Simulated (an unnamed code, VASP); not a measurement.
## Two plane-wave programs on Cr

Contents of INCAR:

```
SYSTEM = Cr
ALGO     = Fast           ! electronic algorithm
EDIFF    = 1E-6           ! SCF threshold, eV
ENCUT    = 520            ! plane-wave cutoff, eV
GGA      = PE             ! functional
ISIF     = 2              ! what is computed and relaxed
ISMEAR   = 0              ! smearing method
LASPH    = .TRUE.         ! aspherical terms in the spheres
LCHARG   = .FALSE.        ! write CHGCAR
LREAL    = .FALSE.        ! projectors in reciprocal space
LWAVE    = .FALSE.        ! write WAVECAR
NBANDS   = 12             ! bands
NELM     = 60             ! most SCF steps
PREC     = Accurate       ! precision mode
SIGMA    = 0.05           ! smearing width, eV
```

The input KPOINTS:

```
k-points
0
G
  22 22 22
  0 0 0
```

POSCAR

```
Cr
1.0
   -1.4128508146      1.4128508146      1.4128508146
    1.4128508146     -1.4128508146      1.4128508146
    1.4128508146      1.4128508146     -1.4128508146
Cr
1
Direct
    0.0000000000      0.0000000000      0.0000000000
```

Input for the unnamed code:

```yaml
crystal:
  lattice:
    - [-1.4128508146, 1.4128508146, 1.4128508146]
    - [1.4128508146, -1.4128508146, 1.4128508146]
    - [1.4128508146, 1.4128508146, -1.4128508146]
  atoms:
    - { symbol: Cr, position: [0.0, 0.0, 0.0] }
basis:
  ecutwfc: 420
  ecutrho_ratio: 4
kpoints:
  mp_grid: { grid: [22, 22, 22] }
hamiltonian:
  xc: pbe
scf:
  occupations: { method: gaussian, width: 0.05 }
output:
  forces: true
  stress: true
  eigenvalues: true
```

Alike in both runs: task single point; functional PBE; k mesh 22 × 22 × 22; occupations gaussian, width 0.05 eV; no spin polarisation.

```csv
,VASP,unnamed code
version,VASP 6.6.1,unnamed code
potentials or method,"VASP PAW PBE potentials, release 64 (Cr_pv)","scalar-relativistic, plane waves, PAW"
plane-wave cutoff (eV),520,420
valence electrons in the cell,12,14
```

VASP gave:

```
gap on the k mesh at the Fermi level (eV) : none
pressure (GPa)                            : 6.2
```

Q: Which values does the unnamed code return?

A: gap on the k mesh at the Fermi level (eV): none; pressure (GPa): 6.5.

A gap of «none» marks a metal or a gap that the smearing closes. The functional is the same, so the differences come from potentials, cutoffs and numerics. The two sets of potentials don't hold the same shells in valence.

Caveats: the run has no spin polarisation. Spin polarisation is off, so any magnetic state and its effect on volume and gap are missing.

Time and hardware:

- unnamed code: 2 s of wall time on 1 thread of an Arm Neoverse V2, started by `dft run input.yaml --threads 1 --pin off --max-ram 2560MiB --backend cpu --events-out ev --progress --plain --runs-dir out`.

Each run was timed once on a shared host, so it is rough. A run may also have computed things that aren't shown. The unnamed code was a development build.
